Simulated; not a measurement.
La3Si2S8Cl: Coordination and ¹³⁹La quadrupole coupling

Cell: a computed structure from the Materials Project (it need not be an observed phase).

```cif
data_La3Si2S8Cl
_symmetry_space_group_name_H-M 'C2/c'
_symmetry_Int_Tables_number 15
_cell_length_a 15.7836
_cell_length_b 7.8049
_cell_length_c 11.0903
_cell_angle_alpha 90.000
_cell_angle_beta 96.839
_cell_angle_gamma 90.000
loop_
_atom_site_label
_atom_site_type_symbol
_atom_site_symmetry_multiplicity
_atom_site_Wyckoff_symbol
_atom_site_fract_x
_atom_site_fract_y
_atom_site_fract_z
La1 La 8 f 0.8081 0.8807 0.8144
La4 La 4 e 0.5000 0.1167 0.2500
Si Si 8 f 0.6604 0.0314 0.0305
S11 S 8 f 0.4339 0.1541 0.9478
S12 S 8 f 0.6486 0.0900 0.8434
S13 S 8 f 0.3530 0.2463 0.3584
S17 S 8 f 0.2166 0.0734 0.9156
Cl Cl 4 e 0.5000 0.5048 0.7500
```

One atom of each set is listed; the run and its k-mesh use a cell of 28 atoms with edges of 8.80, 8.80, 11.09 Å.

Level of theory: DFT, PBE, plane waves and PAW, scalar-relativistic, 420 eV cutoff, Γ-centred 4×4×3 k-points, Fermi–Dirac smearing 0.02 eV.

Q(¹³⁹La) = 206.0 mb.

(1) Rank these La sites by |C_Q|, smallest first.
A. La1: 8 S at 2.93–3.16 Å, 1 Cl at 3.34 Å
B. La4: 8 S at 2.92–3.40 Å, 1 Cl at 2.95 Å

Answers

(1) A (46.0 MHz, η = 0.68), B (61.3 MHz, η = 0.92).

Like point charges on the first shell alone (each adding as 1/d³) would give the same order.

The largest force is 0.3 eV/Å, so the atoms aren't at the calculated equilibrium and relaxing them would move these values. Without spin–orbit coupling (the program notes it for La) the gradients can shift by some per cent, and by up to a factor of two, as the program warns.

Run time: a run of the calculation behind this (28 atoms in its input) took 2.4 min of wall time on one thread of Intel Xeon Platinum 8259CL (Skylake/Cascade Lake). The command was `dft run input.yaml --threads 1 --pin off --max-ram 2560MiB --backend cpu --events-out ev --progress --plain --runs-dir out`. The host was shared, and the program was a development build.
